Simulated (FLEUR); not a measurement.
# Ge: equation of state with RPBE

Crystal: Ge.

```
Ge
1.0
     0.00000    2.82891    2.82891
     2.82891    0.00000    2.82891
     2.82891    2.82891    0.00000
Ge
2
Direct
  0.75000 0.75000 0.75000
  0.50000 0.50000 0.50000
```

```
Program             : FLEUR MaX-R8.1 (later development tree)
Task                : equation of state
Functional          : RPBE
Potentials or basis : all-electron
Basis               : FLAPW
Kmax                : 4.71 1/bohr
k mesh              : 8 × 8 × 8
Occupations         : fermi-dirac, width 0.05 eV
Spin                : no spin polarisation
```

| Property | Result |
| --- | --- |
| Equilibrium volume | 24.60 Å³/atom (rough: see the caveat) |
| Bulk modulus | 53 GPa (rough) |

Energy against volume, from the lowest point:
```csv
volume (Å³/atom),energy (meV/atom)
21.281,95.73
21.733,67.72
22.639,27.82
23.545,5.53
23.997,0.00
```

Caveat: the minimum lies near or beyond the end of the volumes run.
